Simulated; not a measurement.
Input of a run:

Contents of input.yaml:

```yaml
crystal:
  lattice:
    - [5.3012, 0.0, 0.0]
    - [0.0, 5.9858, 0.0]
    - [0.0, 0.0, 2.8822]
  atoms:
    - { symbol: As, position: [0.3237, 0.8624, 0.5] }
    - { symbol: As, position: [0.6763, 0.1376, 0.5] }
    - { symbol: As, position: [0.8237, 0.6376, 0.0] }
    - { symbol: As, position: [0.1763, 0.3624, 0.0] }
    - { symbol: Fe, position: [0.5, 0.5, 0.5], spin: 1.5 }
    - { symbol: Fe, position: [0.0, 0.0, 0.0], spin: 1.5 }
hamiltonian:
  xc: pbe
  pseudopotentials: { kind: paw }
magnetization:
  spin_polarized: true
  initial_magnetization: 3.0
  spin_locking: { lock_magnetization: hard }
kpoints:
  mp_grid: { grid: [4, 4, 8] }
scf:
  occupations: { method: fermi_dirac, width: 0.05 }
  lower_state_search: "off"
output:
  forces: true
  stress: true
  eigenvalues: true
```

Potentials or basis: built-in PAW.

The run is started by

```console
$ dft run input.yaml --threads 2 --pin off --max-ram 5632MiB --backend cpu --events-out ev --progress --plain --runs-dir out
```

Task: Predict the largest force.

Result: 0.405 eV/Å.

Task: What does it give for the pressure?

Result: 7.1 GPa.

Forces in eV/Å, atoms in the order of the input:
```
As  -0.359  0.188  0.000
As   0.359 -0.188  0.000
As  -0.359 -0.188  0.000
As   0.359  0.188  0.000
Fe   0.000  0.000  0.000
Fe   0.000  0.000  0.000
```

Caveat: the total moment is fixed, so each spin has its own Fermi level; only a ferromagnetic start was run, and an antiferromagnetic order may lie lower in energy; the thresholds are loose for stress.

Time and hardware: the PBE single point behind this (6 atoms in its input) needed 17 s of wall time on 2 threads of Intel Xeon Platinum 8488C (Sapphire Rapids), with a peak memory of 0.66 GiB. The host was shared, and the program was a development build.
